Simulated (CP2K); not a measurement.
Crystal: GaAs.

```
As Ga
1.0
     3.99777    0.00000    0.00000
     1.99888    3.46217    0.00000
     1.99888    1.15406    3.26417
As Ga
1 1
Direct
  0.75000 0.75000 0.75000
  0.00000 0.00000 0.00000
```

Base run:

| Item | Value |
| --- | --- |
| Program | CP2K 2026.2 |
| Functional | PBE |
| Potentials or basis | GTH_POTENTIALS As GTH-BLYP-q5, Ga GTH-BLYP-q13; DZVP-MOLOPT-SR-GTH basis |
| Density cutoff | 6123 eV |
| k mesh | 8 × 8 × 8 |
| Occupations | fermi-dirac, width 0.05 eV |
| Spin | no spin polarisation |

Its results: band gap on the k mesh 0.46 eV, direct; pressure 3.6 GPa.

Task: The run is repeated on the same cell with these changes: potentials or basis from GTH_POTENTIALS As GTH-BLYP-q5, Ga GTH-BLYP-q13; DZVP-MOLOPT-SR-GTH basis to GTH_POTENTIALS As GTH-PADE-q5, Ga GTH-PADE-q13; DZVP-MOLOPT-SR-GTH basis; potentials from As GTH-BLYP-q5 of GTH_POTENTIALS, Ga GTH-BLYP-q13 of GTH_POTENTIALS to As GTH-PADE-q5 of GTH_POTENTIALS, Ga GTH-PADE-q13 of GTH_POTENTIALS. What comes out?

Result: Band gap on the k mesh 0.54 eV, direct; pressure 2.0 GPa.

Caveats: the potentials were made for another functional, which shifts forces and pressure; the basis of atomic orbitals isn't converged, which shifts pressures, moduli and gaps; the run breaks the cell's symmetry a little.

Timing: of two timed runs behind this (PBE band structure; inputs of 2 atoms), the shorter took 24 s of wall time and the longer 25 s, on one thread of Arm Neoverse V2. Launch command: `OMP_NUM_THREADS=1 cp2k.psmp -i gaas_bands.inp -o gaas_bands.out`. The hosts were shared, so the times are rough.
